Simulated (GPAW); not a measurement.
# AgBr (Fm-3m) in GPAW: notebook

Runs on AgBr. Level: PBE. Tasks: single point.

Everything below comes from runs of GPAW 26.7.0. Logs are shortened: lines on timing, memory, paths and dates and some standing lists are left out, and cuts for length are marked. The log counts tension as positive stress, the text compression.

### Step 1. Starting point

Symmetry: Fm-3m, No. 225, cubic system. Conventional cell: a = 5.740 Å, b = 5.740 Å, c = 5.740 Å, α = 90.00°, β = 90.00°, γ = 90.00°. Ag (site symmetry m-3m) has 6 Br at 2.87 Å as nearest neighbours. Br (site symmetry m-3m) has 6 Ag at 2.87 Å as nearest neighbours.

### Step 2. Single point, PBE

Input file run.py:

```python
from ase import Atoms
from ase.dft.bandgap import bandgap
from ase.io import write
from ase.units import GPa
from gpaw import GPAW, PW

atoms = Atoms(['Ag', 'Br'],
              cell=[[0.0, 2.87015, 2.87015],
                    [2.87015, 0.0, 2.87015],
                    [2.87015, 2.87015, 0.0]],
              scaled_positions=[[0.0, 0.0, 0.0],
                                [0.5, 0.5, 0.5]],
              pbc=True)

calc = GPAW(mode=PW(600),
            xc='PBE',
            kpts={'size': (8, 8, 8), 'gamma': True},
            occupations={'name': 'methfessel-paxton', 'order': 0, 'width': 0.025},
            nbands=23,
            convergence={'density': 1e-05, 'energy': 1e-05},
            maxiter=150,
            txt='gpaw.txt')
atoms.calc = calc
energy = atoms.get_potential_energy()
forces = atoms.get_forces()
stress = atoms.get_stress()
calc.write('gs.gpw')
write('result.traj', atoms)
print(f'Energy: {energy:.6f} eV')
print('Forces (eV/A):')
print(forces.round(4))
print('Stress (GPa):', (stress / GPa).round(3))
print('Fermi level:', round(calc.get_fermi_level(), 4), 'eV')
print(f'Gap: {bandgap(calc)[0]:.4f} eV, direct: {bandgap(calc, direct=True)[0]:.4f} eV')
```

Potentials or basis: GPAW PAW data sets (gpaw-data 1.2.1), pw.

Run with:

```bash
$ OMP_NUM_THREADS=1 python run.py
```

gpaw.txt:

```text
__  _  _
 | _ |_)|_||  |
 |__||  | ||/\| - 26.7.0

Input parameters:
  mode=PW(ecut=600.0),
  convergence={'density': 1e-05, 'energy': 1e-05},
  kpts=MonkhorstPack(size=(8, 8, 8), gamma=True),
  maxiter=150,
  nbands=23,
  occupations=Occupations(name='methfessel-paxton', order=0, width=0.025),
  xc=XC(name='PBE')

Diagonalizing LCAO Hamiltonian
Converting LCAO to pw mode

                Br

       Ag

Atoms  # Å, Bohr magnetons
|   | symbol |        x |        y |        z |    initial magnetic moments |
|---|--------|----------|----------|----------|-----------------------------|
| 0 |     Ag | 0.000000 | 0.000000 | 0.000000 | ( 0.0000,  0.0000,  0.0000) |
| 1 |     Br | 2.870150 | 2.870150 | 2.870150 | ( 0.0000,  0.0000,  0.0000) |

Unit cell  # Å
| periodic |        x |        y |        z |  lengths |    angles |
|----------|----------|----------|----------|----------|-----------|
|      yes | 0.000000 | 2.870150 | 2.870150 | 4.059005 | 60.000000 |
|      yes | 2.870150 | 0.000000 | 2.870150 | 4.059005 | 60.000000 |
|      yes | 2.870150 | 2.870150 | 0.000000 | 4.059005 | 60.000000 |

Number of symmetries: 48
Symmetry operations  # r_c * U_cc + t_c -> r_c
|    | kind |            matrix            |
|----|------|------------------------------|
|  0 |  σ   |  1, 0, 0,  1, 0,-1,  1,-1, 0 |
|  1 |  C2  |  1, 0, 0,  1,-1, 0,  1, 0,-1 |
|  2 |  E   |  1, 0, 0,  0, 1, 0,  0, 0, 1 |
|  3 |  σ   |  1, 0, 0,  0, 0, 1,  0, 1, 0 |
|  4 |  C4  |  1, 0,-1,  1, 0, 0,  1,-1, 0 |
|  5 |  S6  |  1, 0,-1,  1,-1, 0,  1, 0, 0 |
|  6 |  σ   |  1, 0,-1,  0, 1,-1,  0, 0,-1 |
|  7 |  C3  |  1, 0,-1,  0, 0,-1,  0, 1,-1 |
|  8 |  S6  |  1,-1, 0,  1, 0, 0,  1, 0,-1 |
|  9 |  C4  |  1,-1, 0,  1, 0,-1,  1, 0, 0 |
| 10 |  C3  |  1,-1, 0,  0,-1, 1,  0,-1, 0 |
| 11 |  σ   |  1,-1, 0,  0,-1, 0,  0,-1, 1 |
| 12 |  σ   |  0, 1, 0,  1, 0, 0,  0, 0, 1 |
| 13 |  C4  |  0, 1, 0,  0, 1,-1, -1, 1, 0 |
| 14 |  C3  |  0, 1, 0,  0, 0, 1,  1, 0, 0 |
| 15 |  S6  |  0, 1, 0, -1, 1, 0,  0, 1,-1 |
| 16 |  C2  |  0, 1,-1,  1, 0,-1,  0, 0,-1 |
| 17 |  σ   |  0, 1,-1,  0, 1, 0, -1, 1, 0 |
| 18 |  S4  |  0, 1,-1,  0, 0,-1,  1, 0,-1 |
| 19 |  C4  |  0, 1,-1, -1, 1, 0,  0, 1, 0 |
| 20 |  C3  |  0, 0, 1,  1, 0, 0,  0, 1, 0 |
| 21 |  σ   |  0, 0, 1,  0, 1, 0,  1, 0, 0 |
| 22 |  S6  |  0, 0, 1,  0,-1, 1, -1, 0, 1 |
| 23 |  C4  |  0, 0, 1, -1, 0, 1,  0,-1, 1 |
| 24 |  S4  |  0, 0,-1,  1, 0,-1,  0, 1,-1 |
| 25 |  C3  |  0, 0,-1,  0, 1,-1,  1, 0,-1 |
| 26 |  C2  |  0, 0,-1,  0,-1, 0, -1, 0, 0 |
| 27 |  S6  |  0, 0,-1, -1, 0, 0,  0,-1, 0 |
| 28 |  S4  |  0,-1, 1,  1,-1, 0,  0,-1, 0 |
| 29 |  C4  |  0,-1, 1,  0, 0, 1, -1, 0, 1 |
| 30 |  C2  |  0,-1, 1,  0,-1, 0,  1,-1, 0 |
| 31 |  σ   |  0,-1, 1, -1, 0, 1,  0, 0, 1 |
| 32 |  C3  |  0,-1, 0,  1,-1, 0,  0,-1, 1 |
| 33 |  S6  |  0,-1, 0,  0, 0,-1, -1, 0, 0 |
| 34 |  S4  |  0,-1, 0,  0,-1, 1,  1,-1, 0 |
| 35 |  C2  |  0,-1, 0, -1, 0, 0,  0, 0,-1 |
| 36 |  C2  | -1, 1, 0,  0, 1, 0,  0, 1,-1 |
| 37 |  S6  | -1, 1, 0,  0, 1,-1,  0, 1, 0 |
| 38 |  S4  | -1, 1, 0, -1, 0, 1, -1, 0, 0 |
| 39 |  C3  | -1, 1, 0, -1, 0, 0, -1, 0, 1 |
| 40 |  S6  | -1, 0, 1,  0, 0, 1,  0,-1, 1 |
| 41 |  C2  | -1, 0, 1,  0,-1, 1,  0, 0, 1 |
| 42 |  C3  | -1, 0, 1, -1, 1, 0, -1, 0, 0 |
| 43 |  S4  | -1, 0, 1, -1, 0, 0, -1, 1, 0 |
| 44 |  C2  | -1, 0, 0,  0, 0,-1,  0,-1, 0 |
| 45 |  i   | -1, 0, 0,  0,-1, 0,  0, 0,-1 |
| 46 |  σ   | -1, 0, 0, -1, 1, 0, -1, 0, 1 |
| 47 |  C2  | -1, 0, 0, -1, 0, 1, -1, 1, 0 |

BZ-sampling:
  Number of BZ points: 512
  Number of IBZ points: 29

  Monkhorst-Pack size: [8, 8, 8]
  Monkhorst-Pack shift: [0.0625, 0.0625, 0.0625]

K-points  # in reciprocal-cell coordinates
|     |                                coordinates |     weight |
|-----|--------------------------------------------|------------|
|   0 | (  0.00000000,   0.00000000,   0.00000000) | 0.00195312 |
|   1 | (  0.12500000,   0.12500000,   0.00000000) | 0.01171875 |
|   2 | (  0.12500000,   0.12500000,   0.12500000) | 0.01562500 |
|   3 | (  0.25000000,   0.12500000,   0.12500000) | 0.02343750 |
|   4 | (  0.25000000,   0.25000000,   0.00000000) | 0.01171875 |
|   5 | (  0.25000000,   0.25000000,   0.12500000) | 0.04687500 |
|   6 | (  0.25000000,   0.25000000,   0.25000000) | 0.01562500 |
|   7 | (  0.37500000,   0.25000000,  -0.37500000) | 0.04687500 |
|   8 | (  0.37500000,   0.25000000,   0.12500000) | 0.04687500 |
|   9 | (  0.37500000,   0.25000000,   0.25000000) | 0.04687500 |
| ... |                                            |            |
|  28 | (  0.50000000,   0.50000000,   0.50000000) | 0.00781250 |

Plane wave coefficients: 1604
Cutoff: 600.0 eV

Spin-components: 1 (collinear spins)
Bands:           23
Projectors:      11
Spin-degeneracy: 2
Datatype:        complex128

Parallelization:
  kpt:    1
  domain: 1
  band:   1

Density:
  Valence electrons: 24.0
  Components: 1
  Grid points: [24 24 24]
  Charge: 0.0  # |e|

Potential:
  Grid points: [24 24 24]

species:
  Ag:
    name:    Silver
    Z:       47.0
    valence: 17
    core:    30
    charge:  0.0  # [|e|]
    compensation charges:
      type: gauss
      rc: 0.40  # [Å]
      lmax: 2
    cutoffs:
      filter: 2.35  # [Å]
      core: 2.19  # [Å]
    projectors
    | kind |    occ | energy [eV] | rcut [Å] |
    |------|--------|-------------|----------|
    |   5s |  1.000 |      -4.401 |    1.286 |
    |   4p |  6.000 |     -58.577 |    1.328 |
    |   5p |  0.000 |      -0.738 |    1.328 |
    |   4d | 10.000 |      -7.446 |    1.180 |
    |    s |        |      22.811 |    1.286 |
    |    d |        |      19.766 |    1.180 |

    Using partial waves for Ag as LCAO basis

  Br:
    name:    Bromine
    Z:       35.0
    valence: 7
    core:    28
    charge:  0.0  # [|e|]
    compensation charges:
      type: gauss
      rc: 0.35  # [Å]
      lmax: 2
    cutoffs:
      filter: 1.98  # [Å]
      core: 2.38  # [Å]
    projectors
    | kind |    occ | energy [eV] | rcut [Å] |
    |------|--------|-------------|----------|
    |   4s |  2.000 |     -20.121 |    1.111 |
    |   4p |  5.000 |      -7.861 |    1.111 |
    |    s |        |       7.091 |    1.111 |
    |    p |        |      19.351 |    1.111 |
    |    d |        |       0.000 |    1.111 |

    Using partial waves for Br as LCAO basis

Reference energy: -215500.074083  # eV

eigensolver:
  PPCG
  Converge bands: occupied
  niter=2

density mixing:
  MSR1-Mixer
  Pratt-step length: 0.05
  Maximum mixing coefficient: 0.75
  Old densities: 10
  SVD Regularization: 0.005
  Good broyden scale: 1.0
  Trust region scale: 1.0
  Backstep threshold: 4.0
  History deletion threshold: 6.0
  Fourier metric: weight=20.0, sigma=0.015

occupation numbers:
  Methfessel-Paxton:
    width: 0.0250  # eV
    order: 0

poisson solver:
  ecut: 4800.0  # eV

xc functional:
  name: PBE with 2 nearest neighbor stencil

convergence criteria:
- Maximum integral of absolute [dens]ity change: 1e-05 electrons / valence electron
- Maximum [total energy] change in last 3 cyles: 1e-05 eV / valence electron
- Maximum integral of absolute [eigenst]ate change: 4e-08 eV^2 / valence electron
maximum number of iterations: 150

SCF iterations
|iter     | |      energy | eigst |  dens |
|---------|-|-------------|-------|-------|
|iter:   1| |   -5.184446 | -0.81 |       |
|iter:   2| |   -5.160883 | -3.09 | -1.61 |
|iter:   3| |   -5.083740 | -2.65 | -1.65 |
|iter:   4| |   -5.083481 | -3.98 | -2.10 |
|iter:   5| |   -5.083598 | -4.50 | -2.52 |
|iter:   6| |   -5.083628c| -5.92 | -3.22 |
|iter:   7| |   -5.083633c| -6.95 | -3.75 |
|iter:   8| |   -5.083633c| -7.86c| -5.00c|

Converged in 8 steps
Energy contributions relative to reference atoms: (reference = -215500.074083)

Energy contributions:
  Kinetic:          12.343212
  Coulomb:         -11.727262
  Zero:              0.026364
  External:          0.000000
  Xc:               -5.725947
  Entropy:          -0.000000
  Spinorbit:         0.000000
  ----------------------------
  Free energy:      -5.083633
  Extrapolated:     -5.083633

dipole moment: (-17.527985, -17.527985, -17.527985)  # |e|*Ang

Fermi level: 4.568
Eigenvalues  # (at kpt = [0.000, 0.000, 0.000])
| band index |      eig [eV] | occ [0-2] |
|------------|---------------|-----------|
|          0 |       -49.475 |     2.000 |
|        ... |               |           |
|          4 |         1.373 |     2.000 |
|          5 |         1.373 |     2.000 |
|          6 |         1.373 |     2.000 |
|          7 |         1.375 |     2.000 |
|          8 |         1.375 |     2.000 |
|          9 |         2.212 |     2.000 |
|         10 |         2.212 |     2.000 |
|         11 |         2.212 |     2.000 |
|         12 |         4.827 |     0.000 |
|         13 |        14.095 |     0.000 |
|         14 |        14.095 |     0.000 |
|         15 |        14.095 |     0.000 |
|         16 |        15.359 |     0.000 |
|         17 |        16.012 |     0.000 |
|         18 |        16.012 |     0.000 |
|         19 |        16.012 |     0.000 |
|        ... |               |           |
|         22 |        21.667 |     0.000 |

Gap: 0.655 eV
Transition (v -> c):
  (s=0, k=28, n=11, [0.50, 0.50, 0.50]) -> (s=0, k=0, n=12, [0.00, 0.00, 0.00])
Direct/indirect transitions are different
Direct gap: 2.615 eV
Transition at: (s=0, k=0, n=11, [0.00, 0.00, 0.00])

Forces  # eV/Ang
|        x |       y |       z |
|----------|---------|---------|
| -0.00000 | 0.00000 | 0.00000 |  # Ag   0
|  0.00000 | 0.00000 | 0.00000 |  # Br   1

Stress tensor  # eV/Ang^3
|         x |         y |         z |
|-----------|-----------|-----------|
| -0.015624 | -0.000000 |  0.000000 |
| -0.000000 | -0.015624 |  0.000000 |
|  0.000000 |  0.000000 | -0.015624 |

# Writing to gs.gpw (mode='')
```

Run time: 19 s. Hardware: 1 thread of Arm Neoverse V1, shared host; peak memory 0.16 GiB.

Results:

- Free energy: -5.0836 eV
- Pressure: 2.5 GPa
- Band gap on the k mesh: 0.66 eV, indirect (least direct gap 2.62 eV)

(Part 1 of 2 ends here.)
